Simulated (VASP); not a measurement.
Runs of VASP 6.6.1 on TaN. The structure is cubic, space group Fm-3m (No. 225). The conventional cell has a = 4.358 Å, b = 4.358 Å, c = 4.358 Å, α = 90.00°, β = 90.00°, γ = 90.00°. Ta (site symmetry m-3m) has 6 N at 2.18 Å as nearest neighbours. N (site symmetry m-3m) is surrounded by 6 Ta at 2.18 Å. 

```tsv
level	spin	U	fixed moment (μB)	gap on the mesh (eV)	pressure (GPa)	moment (μB)
PBE+U	collinear, zero start	Ta d U = 7 eV	-	none	38.9	0.00
PBE	collinear, ferromagnetic start	-	-	none	15.3	0.00
PBE	collinear, ferromagnetic start	-	3	-	71.5	3.00
PBE	non-collinear, random start, SOC	-	-	-	16.0	0.00
PBE+U	collinear, ferromagnetic start	Ta d U = 7 eV	-	none	38.9	0.00
PBE	collinear, random start	-	-	none	15.3	0.00
PBEsol	collinear, ferromagnetic start	-	-	none	(a)	0.00
PBE+U	collinear, random start	Ta d U = 7 eV	-	none	38.9	0.00
PBE+U	collinear, ferromagnetic start	Ta d U = 7 eV	2	-	68.2	2.00
```

Alike in all rows: task single point; potentials or basis VASP PAW PBE potentials, release 64 (Ta_pv, N); cell as given; k mesh 7 × 7 × 7; cutoff (eV) 520; smearing gaussian 0.05 eV.

Q: Fill in the values left out.

A: (a) 5.4.

Caveats: the pressure on the cell as given is tens of GPa (some runs); so large a pressure means that the cell lies far from this level's equilibrium, or that cutoff or potentials fall short (some runs); the moment is held away from its start (some runs); the total moment is fixed, so each spin has its own Fermi level (some runs); the PAW data sets were made with another functional, which shifts forces and pressure a little (some runs).

A k mesh can miss the band edges, and rows without SOC leave out spin-orbit coupling on Ta.

A gap of «none» marks a metal or a gap under the smearing width.

Wall time of the runs with 2 atoms in the input: PBEsol single point, 16 s; PBE single point (3 runs), 17 to 18 s each; PBE+U single point (4 runs), 13 to 22 s each; PBE single point with spin-orbit coupling, 3.4 min. They ran on one MPI rank of Intel Xeon Platinum 8375C (Ice Lake). Launch command of the longest: `mpirun -np 1 vasp_ncl > vasp.out`. The times give a sense of scale, and aren't a controlled comparison. The hosts were shared with other jobs.
